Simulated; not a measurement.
**Au2S as a strained film**

Level of theory: DFT PBEsol, scalar-relativistic, plane waves, PAW. (420 eV cutoff, 6×6×6 k-mesh, Gaussian smearing of 0.02 eV, no spin polarisation)

Reference structure (relaxed):

```
CELL_PARAMETERS angstrom
5.23679 0.00000 0.00000
0.00000 5.23679 0.00000
0.00000 0.00000 5.23679
ATOMIC_POSITIONS crystal
S 0.00000 0.00000 0.00000
S 0.50000 0.50000 0.50000
Au 0.25000 0.25000 0.25000
Au 0.25000 0.75000 0.75000
Au 0.75000 0.75000 0.25000
Au 0.75000 0.25000 0.75000
```

The a-b plane is strained alike in both directions, as on a substrate, while c and the atoms relax within the symmetry that the strain leaves. Stress is positive in compression; energies are free energies at the smearing used, per atom.

Spin–orbit coupling is left out, which can shift energies with elements as heavy as these.

| strain (%) | c (Å) | σ in plane (GPa) | ΔE (meV/atom) |
| --- | --- | --- | --- |
| -3.0 | 5.5275 | 0.35 | 1.80 |
| -2.0 | 5.4310 | 0.26 | 0.85 |
| -1.0 | 5.3334 | 0.15 | 0.23 |
| +0.0 | 5.2368 | -0.01 | 0.00 |
| +1.0 | 5.1379 | -0.17 | 0.26 |
| +2.0 | 5.0401 | -0.40 | 1.10 |
| +3.0 | 4.9423 | -0.65 | 2.62 |

Question: Get the biaxial modulus twice, from the stresses and from the energies of the innermost pair.

Answer: From stress: M = −Δσ/Δε = (0.15 − (-0.17)) / 0.020 = 16 GPa. Two in-plane directions each store σε/2, so the energy density is Mε²: M = (mean ΔE)/(V ε²) = 0.25 meV / (23.936 Å³ × 0.010²) × 0.16022 GPa Å³/meV = 17 GPa. The two agree.

Question: How well does Mε², with M from the stresses, predict the outermost points?

Answer: 2.2 meV predicted against 1.8 computed at -3.0 %; 2.2 meV predicted against 2.6 computed at +3.0 %. Stretching costs more than compression here, the less common case.

Question: How does c respond, and up to what thickness can a film with 1 % or 2 % misfit stay coherent on a thick substrate?

Answer: c answers with ε_c = −1.87 ε. In an isotropic solid that ratio is 2ν/(1 − ν), so ν = r/(2 + r) = 0.48. A film of thickness h stores Mε²h per area, 1.6 mJ/m² per nm at 1 %. The Matthews–Blakeslee balance for pure edge misfit dislocations, h = b/(8πf(1 + ν)) × (ln(h/b) + 1), with b taken as the in-plane vector a = 5.24 Å, solved by iteration, gives 4.4 nm at f = 1 % and 1.4 nm at 2 %. This is an isotropic estimate in which the moduli cancel; the real Burgers vector, glide system, anisotropy and slow kinetics can shift it by a factor of a few, mostly upward.

Timing: 14 of the runs behind this (inputs of 6 atoms) took 6.2 to 86 s of wall time each (median 49 s), on one thread of Arm Neoverse V1 or Arm Neoverse V2. Among them: PBEsol single point, 6.2 s; PBEsol cell relaxation (6 runs), 65 to 86 s each. Launch command: `dft run input.yaml --threads 1 --pin off --max-ram 2560MiB --backend cpu --events-out ev --progress --plain --runs-dir out`. Each time covers all that its run computed. The hosts were shared, and the program was a development build.
